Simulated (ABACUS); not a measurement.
# Al (Fm-3m) in ABACUS: a series of runs, part 2 of 2

ABACUS 3.10.1. The steps go on from the part before.

### Step 4. Equation of state, r2SCAN, 15.61 Å³/atom (volume scaled by 0.94)

INPUT reads:

```
INPUT_PARAMETERS
suffix              Al
calculation         scf
basis_type          pw
pseudo_dir          ./
symmetry            1
dft_functional      MGGA_X_R2SCAN+MGGA_C_R2SCAN
ecutwfc             69
pseudo_rcut         10
nspin               1
nbands              10
ks_solver           dav
smearing_method     fd
smearing_sigma      0.00367493
scf_thr             1e-08
scf_nmax            100
mixing_type         broyden
mixing_beta         0.7
cal_force           1
cal_stress          1
mixing_tau          1
kpar                4
```

STRU reads:

```
ATOMIC_SPECIES
Al 26.9815 Al_ONCV_PBE-1.2.upf

LATTICE_CONSTANT
1.8897261246

LATTICE_VECTORS
0.0000000000 1.9834708509 1.9834708509
1.9834708509 0.0000000000 1.9834708509
1.9834708509 1.9834708509 0.0000000000

ATOMIC_POSITIONS
Direct

Al
0.0
1
0.0000000000 0.0000000000 0.0000000000 1 1 1
```

KPT reads:

```
K_POINTS
0
Gamma
7 7 7 0 0 0
```

Potentials or basis: SG15 ONCV 1.2 PBE, plane waves.

Run with:

```
> OMP_NUM_THREADS=1 mpirun -np 4 abacus > log
```

running log:

```text
ABACUS v3.10.1

               Atomic-orbital Based Ab-initio Computation at UStc

 ------------------------------------------------------------------------------------

 READING GENERAL INFORMATION
                           global_out_dir = OUT.Al/
                           global_in_card = INPUT
                               pseudo_dir = ./
                              orbital_dir =
                                    DSIZE = 4
                                    GSIZE = 1

 READING UNITCELL INFORMATION
                                    ntype = 1
                  lattice constant (Bohr) = 1.88973
              lattice constant (Angstrom) = 1

 READING ATOM TYPE 1
                               atom label = Al
                      L=0, number of zeta = 1
                      L=1, number of zeta = 1
                      L=2, number of zeta = 1
             number of atom for this type = 1

                        TOTAL ATOM NUMBER = 1
DIRECT COORDINATES
    atom                   x                   y                   z     mag                  vx                  vy                  vz
taud_Al1            0.0000000000        0.0000000000        0.0000000000  0.0000        0.0000000000        0.0000000000        0.0000000000

                          Volume (Bohr^3) = 105.318
                             Volume (A^3) = 15.6066

 Lattice vectors: (Cartesian coordinate: in unit of a_0)
                   +0            +1.98347            +1.98347
             +1.98347                  +0            +1.98347
             +1.98347            +1.98347                  +0
 Reciprocal vectors: (Cartesian coordinate: in unit of 2 pi/a_0)
            -0.252083           +0.252083           +0.252083
            +0.252083           -0.252083           +0.252083
            +0.252083           +0.252083           -0.252083
 The esolver type has been set to : ksdft_pw

                PAO radial cut off (Bohr) = 10

 Read in pseudopotential file is Al_ONCV_PBE-1.2.upf
                     pseudopotential type = NC
          exchange-correlation functional = PBE
                 nonlocal core correction = 0
                        valence electrons = 11
                                     lmax = 1
                           number of zeta = 0
[... 164 lines left out ...]
 Origin diag ethr = 0.01
 New diag ethr = 0.000150457

 Density error is 0.0164663948784
                          Error Threshold = 0.000150457060139
----------------------------------------------------------
     Energy           Rydberg                 eV
----------------------------------------------------------
 E_KohnSham     -138.4444102485      -1883.6328356298
 E_Harris       -139.4874405065      -1897.8239903238
 E_Fermi        0.8785856374         11.9537708495
----------------------------------------------------------
[... 51 lines left out ...]
 Density error is 3.51071198965e-09
                          Error Threshold = 2.32071052399e-09
----------------------------------------------------------
     Energy           Rydberg                 eV
----------------------------------------------------------
 E_KohnSham     -138.4723479483      -1884.0129475358
 E_KS(sigma->0) -138.4722536419      -1884.0116644306
 E_Harris       -138.4725651045      -1884.0159020973
 E_band         -36.5421570025       -497.1815524446
 E_one_elec     -82.4138487620       -1121.2979372736
 E_Hartree      33.6972592267        458.4747324662
 E_xc           -15.7512688626       -214.3070072610
 E_Ewald        -74.0043009375       -1006.8801692568
 E_entropy(-TS) -0.0001886129        -0.0025662104
 E_descf        0.0000000000         0.0000000000
 E_exx          0.0000000000         0.0000000000
 E_Fermi        0.8767062627         11.9282006453
----------------------------------------------------------

 charge density convergence is achieved
 final etot is -1884.0129475 eV
 EFERMI = 11.928200645 eV

 STATE ENERGY(eV) AND OCCUPATIONS    NSPIN == 1
 1/5 kpoint (Cartesian) = 0.0000 0.0000 0.0000 (965 pws)
       1       -95.1850     0.00583090
       2       -54.5876     0.00583090
       3       -54.5876     0.00583090
       4       -54.5876     0.00583090
       5      -0.447094     0.00583090
       6        25.5302        0.00000
       7        25.5302        0.00000
       8        25.5302        0.00000
       9        28.1122        0.00000
      10        28.1122        0.00000
[... 37 lines left out ...]
 5/5 kpoint (Cartesian) = 0.0000 0.0000 0.072024 (994 pws)
       1       -95.1842      0.0349854
       2       -54.5932      0.0349854
       3       -54.5898      0.0349854
       4       -54.5898      0.0349854
       5       0.369499      0.0349854
       6        22.2276        0.00000
       7        22.4591        0.00000
       8        22.4591        0.00000
       9        26.1759        0.00000
      10        27.1887        0.00000

------------------------------------------------------------------------------------------
 TOTAL-FORCE (eV/Angstrom)
------------------------------------------------------------------------------------------
                       Al1         0.0000000000         0.0000000000         0.0000000000
------------------------------------------------------------------------------------------

----------------------------------------------------------------
 TOTAL-STRESS (KBAR)
----------------------------------------------------------------
        -0.3057610881         0.0000000000         0.0000000000
         0.0000000000        -0.3057610881         0.0000000000
        -0.0000000000        -0.0000000000        -0.3057610881
----------------------------------------------------------------
 TOTAL-PRESSURE: -0.305761 KBAR

 --------------------------------------------
 !FINAL_ETOT_IS -1884.0129475357889532 eV
 --------------------------------------------
```

What came out:

```yaml
Free_energy: -1884.0129 eV
Pressure: 0.0 GPa
Band_gap_on_the_k_mesh: none (metal or under the smearing width)
```

Caveat: the k mesh is coarse (spacing up to 0.39 Å⁻¹), so the values aren't converged; the potentials were made for another functional, which shifts forces and pressure.

### Step 5. Equation of state, r2SCAN, 16.27 Å³/atom (volume scaled by 0.98)

INPUT is that of step 4.

STRU reads:

```
ATOMIC_SPECIES
Al 26.9815 Al_ONCV_PBE-1.2.upf

LATTICE_CONSTANT
1.8897261246

LATTICE_VECTORS
0.0000000000 2.0112152952 2.0112152952
2.0112152952 0.0000000000 2.0112152952
2.0112152952 2.0112152952 0.0000000000

ATOMIC_POSITIONS
Direct

Al
0.0
1
0.0000000000 0.0000000000 0.0000000000 1 1 1
```

KPT is that of step 4.

Run with:

```
> OMP_NUM_THREADS=1 mpirun -np 4 abacus > log
```

It converged, with:

| Item | Value |
| --- | --- |
| Free energy | -1884.0048 eV |
| Pressure | -4.1 GPa |
| Band gap on the k mesh | none (metal or under the smearing width) |

Caveat: the k mesh is coarse (spacing up to 0.39 Å⁻¹), so the values aren't converged; the potentials were made for another functional, which shifts forces and pressure.

### Step 6. Equation of state, r2SCAN, 16.93 Å³/atom (volume scaled by 1.02)

INPUT is that of step 5.

STRU reads:

```
ATOMIC_SPECIES
Al 26.9815 Al_ONCV_PBE-1.2.upf

LATTICE_CONSTANT
1.8897261246

LATTICE_VECTORS
0.0000000000 2.0382146954 2.0382146954
2.0382146954 0.0000000000 2.0382146954
2.0382146954 2.0382146954 0.0000000000

ATOMIC_POSITIONS
Direct

Al
0.0
1
0.0000000000 0.0000000000 0.0000000000 1 1 1
```

KPT is that of step 5.

Potentials or basis: SG15 ONCV 1.2 PBE, plane waves.

Run with:

```
> OMP_NUM_THREADS=1 mpirun -np 4 abacus > log
```

The run converged. Its results:

```
Free energy            : -1883.9814 eV
Pressure               : -7.3 GPa
Band gap on the k mesh : none (metal or under the smearing width)
```

Caveat: the k mesh is coarse (spacing up to 0.38 Å⁻¹), so the values aren't converged; the potentials were made for another functional, which shifts forces and pressure.

### Step 7. Equation of state, r2SCAN, 17.60 Å³/atom (volume scaled by 1.06)

INPUT is that of step 6.

STRU reads:

```
ATOMIC_SPECIES
Al 26.9815 Al_ONCV_PBE-1.2.upf

LATTICE_CONSTANT
1.8897261246

LATTICE_VECTORS
0.0000000000 2.0645171409 2.0645171409
2.0645171409 0.0000000000 2.0645171409
2.0645171409 2.0645171409 0.0000000000

ATOMIC_POSITIONS
Direct

Al
0.0
1
0.0000000000 0.0000000000 0.0000000000 1 1 1
```

KPT is that of step 6.

Run with:

```
> OMP_NUM_THREADS=1 mpirun -np 4 abacus > log
```

The run converged. Its results:

```yaml
Free_energy: -1883.9463 eV
Pressure: -9.8 GPa
Band_gap_on_the_k_mesh: none (metal or under the smearing width)
```

Caveat: the k mesh is coarse (spacing up to 0.38 Å⁻¹), so the values aren't converged; the potentials were made for another functional, which shifts forces and pressure.

### Step 8. Equation of state, r2SCAN

Potentials or basis: SG15 ONCV 1.2 PBE, plane waves.

No new run: the results of the series are fitted here.

Results:

```
Equilibrium volume : 15.63 Å³/atom (rough: see the caveat)
Bulk modulus       : 109 GPa (rough)
```

Energy against volume, from the lowest point:
| volume (Å³/atom) | energy (meV/atom) |
| --- | --- |
| 15.607 | 0.00 |
| 16.271 | 8.16 |
| 16.935 | 31.50 |
| 17.599 | 66.69 |

Caveat: the k mesh is coarse (spacing up to 0.38 Å⁻¹), so the values aren't converged; the minimum lies near or beyond the end of the volumes run; the potentials were made for another functional, which shifts forces and pressure.
